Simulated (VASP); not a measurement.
# HfS2 (P-3m1) in VASP: settings compared, part 4 of 4

VASP 6.6.1. Earlier steps stand in the parts before.

### 5 Born charges and dielectric tensor, PBE

The input, INCAR:

```
SYSTEM = HfS2
  PREC = Accurate
  ENCUT = 520
  EDIFF = 1E-8
  ISMEAR = -1
  SIGMA = 0.05
  LREAL = .False.
  LASPH = .True.
  NELM = 100
  ALGO = Normal
  ISIF = 2
  LWAVE = .False.
  LCHARG = .False.
  GGA = PE
  LEPSILON = .True.
  IBRION = 8
```

The input, KPOINTS:

```
Automatic mesh
0
Gamma
  8 8 5
  0 0 0
```

The input, POSCAR:

```
HfS2
1.0
    3.6396641800      0.0000000000      0.0000000000
   -1.8198320900      3.1520416411      0.0000000000
    0.0000000000      0.0000000000      6.0555624700
Hf S
1 2
Direct
    0.0000000000      0.0000000000      0.0000000000
    0.3333333333      0.6666666667      0.2360479500
    0.6666666667      0.3333333333      0.7639520500
```

Potentials or basis: VASP PAW PBE potentials, release 64 (Hf_pv, S).

Command:

```sh
cat potpaw_PBE.64/Hf_pv/POTCAR potpaw_PBE.64/S/POTCAR > POTCAR
mpirun -np 1 vasp_std > vasp.out
```

OUTCAR:

```text
SYSTEM = HfS2
   PREC = Accurate
   ENCUT = 520
   EDIFF = 1E-8
   ISMEAR = -1
   LREAL = .False.
   LASPH = .True.
   NELM = 100
   ISIF = 2
   GGA = PE
   LEPSILON = .True.
   IBRION = 8

 ion  position               nearest neighbor table
   1  0.000  0.000  0.000-   2 2.54   3 2.54   2 2.54   3 2.54   3 2.54   2 2.54
   2  0.333  0.667  0.236-   1 2.54   1 2.54   1 2.54
   3  0.667  0.333  0.764-   1 2.54   1 2.54   1 2.54

  LATTYP: Found a hexagonal cell.
 ALAT       =     3.6396641800
 C/A-ratio  =     1.6637695596

  Lattice vectors:

 A1 = (   3.6396641800,   0.0000000000,   0.0000000000)
 A2 = (  -1.8198320900,   3.1520416411,   0.0000000000)
 A3 = (   0.0000000000,   0.0000000000,   6.0555624700)

Analysis of symmetry for initial positions (statically):
[... 762 lines left out ...]
  2Y     0.000000    1.967315    0.000000    0.000000   -4.933655    0.000000    0.000000    2.966339    0.000000
  2Z     0.000000    0.000000    7.884505    0.000000   -0.000000  -10.066852    0.000000    0.000000    2.182346
  3X     1.967315    0.000000    0.000000    2.966339    0.000000    0.000000   -4.933655    0.000000    0.000000
  3Y     0.000000    1.967315    0.000000    0.000000    2.966339    0.000000    0.000000   -4.933655    0.000000
  3Z     0.000000    0.000000    7.884505    0.000000    0.000000    2.182346    0.000000   -0.000000  -10.066852

 Eigenvectors and eigenvalues of the dynamical matrix
 ----------------------------------------------------

   1 f  =    9.662337 THz    60.710252 2PiTHz  322.300859 cm-1    39.960196 meV
             X         Y         Z           dx          dy          dz
      0.000000  0.000000  0.000000    -0.000000   -0.000000   -0.000000
     -0.000000  2.101361  1.429403    -0.000000   -0.000000   -0.707107
      1.819832  1.050681  4.626159     0.000000    0.000000    0.707107
[... 43 lines left out ...]
   9 f/i=    0.003230 THz     0.020297 2PiTHz    0.107753 cm-1     0.013360 meV
             X         Y         Z           dx          dy          dz
      0.000000  0.000000  0.000000    -0.070440   -0.855184    0.000000
     -0.000000  2.101361  1.429403    -0.029808   -0.361884    0.000000
      1.819832  1.050681  4.626159    -0.029808   -0.361884    0.000000

--------------------------------------------------------------------------------------------------------

 MACROSCOPIC STATIC DIELECTRIC TENSOR IONIC CONTRIBUTION
 ------------------------------------------------------
          31.531317    -0.000000    -0.000000
          -0.000000    31.531317    -0.000000
          -0.000000    -0.000000     0.496530
 ------------------------------------------------------

 ELASTIC MODULI CONTR FROM IONIC RELAXATION (kBar)
 Direction    XX          YY          ZZ          XY          YZ          ZX
 --------------------------------------------------------------------------------
 XX        -479.7731   -318.6834   -631.5287     -0.0000    247.5828      0.0000
 YY        -318.6834   -479.7731   -631.5287      0.0000   -247.5828     -0.0000
 ZZ        -631.5287   -631.5287   -998.9988      0.0000      0.0000     -0.0000
 XY          -0.0000      0.0000      0.0000    -80.5448      0.0000    227.1271
 YZ         247.5828   -247.5828      0.0000      0.0000   -761.0323     -0.0000
 ZX           0.0000     -0.0000     -0.0000    227.1271     -0.0000   -640.4719
 --------------------------------------------------------------------------------

 PIEZOELECTRIC TENSOR IONIC CONTR  for field in x, y, z        (C/m^2)
          XX          YY          ZZ          XY          YZ          ZX
  --------------------------------------------------------------------------------
  x    -0.00000    -0.00000    -0.00000    -0.00000     0.00000     0.00000
  y     0.00000    -0.00000     0.00000     0.00000    -0.00000    -0.00000
  z     0.00000     0.00000     0.00000    -0.00000     0.00000     0.00000
```

stdout:

```text
POSCAR found type information on POSCAR HfS
 POSCAR found :  2 types and       3 ions
 scaLAPACK will be used
 LDA part: xc-table for (Slater+PW92), standard interpolation
 POSCAR, INCAR and KPOINTS ok, starting setup
 FFT: planning ... GRIDC
 FFT: planning ... GRID_SOFT
 FFT: planning ... GRID
 WAVECAR not read
[... 32 lines left out ...]
 first order change of Fermi-energy  -0.15002E-02
 force on displaced ion       1 direction 3 :   0.000   0.000 -15.761
 Born effective charge ion    1 direction 3 :   0.000   0.000   1.733
 Linear response progress:
 first order change of Fermi-energy   0.74524E-03
 force on displaced ion       2 direction 1 :  -4.934   0.000   0.001
 Born effective charge ion    2 direction 1 :  -3.482  -0.000  -0.000
 Linear response progress:
 first order change of Fermi-energy  -0.22431E+00
 force on displaced ion       2 direction 3 :   0.000  -0.000 -10.067
 Born effective charge ion    2 direction 3 :   0.000   0.000  -0.867
 Born effective charges drift removed
 Linear response finished
```

Run time: 20 min. Hardware: 1 thread of Intel Xeon Platinum 8559C (Emerald Rapids), shared host; peak memory 0.51 GiB.

What came out:

```
Band gap on the k mesh                                  : 1.22 eV, indirect (least direct gap 1.93 eV)
Electronic dielectric tensor (diagonal)                 : 10.21, 10.21, 4.54
Born charges (mean of the diagonal)                     : Hf +5.17; S -2.59 e
Highest phonon frequency at Γ, LO-TO splitting left out : 322 cm⁻¹
```

Phonon frequencies in cm⁻¹ (negative: imaginary):
```tsv
q point	frequencies
(0.000, 0.000, 0.000)	0 0 0 151 151 259 259 301 322
```

Electronic dielectric tensor:
```
10.21  0.00  0.00
 0.00 10.21  0.00
 0.00  0.00  4.54
```

Born effective charge tensors (e):
atom 1, Hf
```
6.89 0.00 0.00
0.00 6.89 0.00
0.00 0.00 1.73
```
atom 2, S
```
-3.45  0.00  0.00
 0.00 -3.45  0.00
 0.00  0.00 -0.87
```
atom 3, S
```
-3.45  0.00  0.00
 0.00 -3.45  0.00
 0.00  0.00 -0.87
```

Caveat: spin-orbit coupling is left out, which moves the levels of the heavy elements; an odd mesh through Γ misses points on the zone boundary, where band edges often lie; this functional lacks dispersion, which binds the layers, so the pressure and a relaxed spacing across them are unreliable.

### 6 The reference run

An earlier run on the cell as given: functional PBEsol; potentials or basis VASP PAW PBE potentials, release 64 (Hf_pv, S); cutoff 520 eV; k mesh 8 × 8 × 5; occupations fermi-dirac, width 0.05 eV; no spin polarisation.

- Pressure: -1.9 GPa
- Largest force: 0.067 eV/Å
- Band gap on the k mesh: 1.13 eV, indirect (least direct gap 1.85 eV)

### 7 Summary

| task | level | potentials or basis | cell | k mesh | cutoff (eV) | ladder | gap on the mesh (eV) |
| --- | --- | --- | --- | --- | --- | --- | --- |
| phonons | LDA | VASP PAW LDA potentials, release 64 (Hf_pv, S) | relaxed | 6 × 6 × 4 | 600 | - | - |
| Born charges and dielectric tensor | LDA | VASP PAW LDA potentials, release 64 (Hf_pv, S) | as given | 8 × 8 × 5 | 520 | - | 1.06 |
| phonons | PBE | VASP PAW PBE potentials, release 64 (Hf_pv, S) | relaxed | 6 × 6 × 4 | 600 | - | - |
| Born charges and dielectric tensor | PBE | VASP PAW PBE potentials, release 64 (Hf_pv, S) | as given | 8 × 8 × 5 | 520 | - | 1.22 |
| single point | PBEsol | VASP PAW PBE potentials, release 64 (Hf_pv, S) | as given | 8 × 8 × 5 | 520 | free | 1.13 |

Alike in all rows: no spin polarisation; smearing fermi-dirac 0.05 eV.

Caveats: spin-orbit coupling is left out, which moves the levels of the heavy elements (some runs); an odd mesh through Γ misses points on the zone boundary, where band edges often lie (some runs); this functional lacks dispersion, which binds the layers, so the pressure and a relaxed spacing across them are unreliable (some runs); the PAW data sets were made with another functional, which shifts forces and pressure a little (some runs).

Total energies depend on the potentials used, so only differences within one code and one set of settings carry meaning.

### 8 Comparison with measurements

Step 3. The gap isn't set beside the measured one, since this odd mesh misses points on the zone boundary.

Step 5. The gap isn't set beside the measured one, since this odd mesh misses points on the zone boundary.
